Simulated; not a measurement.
## InTe under changes of volume

One of the cells (29.259 Å³/atom); the others are scaled copies at fixed shape and fractional positions:

```
Te In
1.0
     3.88236    0.00000    0.00000
     0.00000    3.88236    0.00000
     0.00000    0.00000    3.88236
Te In
1 1
Direct
  0.50000 0.50000 0.50000
  0.00000 0.00000 0.00000
```

The cell comes from a database or a generator and needn't be the stable form of this composition.

| Quantity | Value |
| --- | --- |
| Program | unnamed code |
| Functional | PBE |
| Potentials or basis | built-in PAW |
| Cutoff | 420 eV (not typed: the program's choice for these potentials) |
| k mesh | 7 × 7 × 7 |
| Occupations | fermi-dirac, width 0.05 eV |
| Spin | no spin polarisation |

| volume (Å³/atom) | energy over the lowest point (meV/atom) | pressure (GPa) |
| --- | --- | --- |
| 27.503 | 13.77 | 2.4 |
| 28.088 | ? | ? |
| 28.674 | 1.74 | 0.9 |
| 29.259 | 0.00 | 0.1 |
| 29.844 | 1.14 | -0.6 |
| 30.429 | 4.82 | -1.3 |
| 31.014 | 10.71 | -1.8 |

Q: What does the run at 28.088 Å³/atom give?

A: Energy over the lowest point 6.47 meV/atom; pressure 1.7 GPa.

Worked out: A Birch-Murnaghan fit of order 3 (a polynomial in V^(-2/3)) to the other rows has its minimum at 29.31 Å³/atom with B0 = V·E''(V) = 37 GPa (rough, since the energies scatter). It gives 6.20 meV/atom at 28.088 Å³/atom, against the run's 6.47, and -dE/dV = 1.6 GPa, against 1.7.

Energies are extrapolated to zero smearing.

Time and hardware: 7 timed runs behind this (PBE single point; inputs of 2 atoms) took 1.6 to 2.2 s of wall time each (median 1.8 s), on 2 threads of Intel Xeon at 2.5 GHz (Skylake/Cascade Lake). Launch command: `dft run input.yaml --threads 2 --pin off --max-ram 5632MiB --backend cpu --events-out ev --progress --plain --runs-dir out`. The hosts were shared, and the program was a development build.
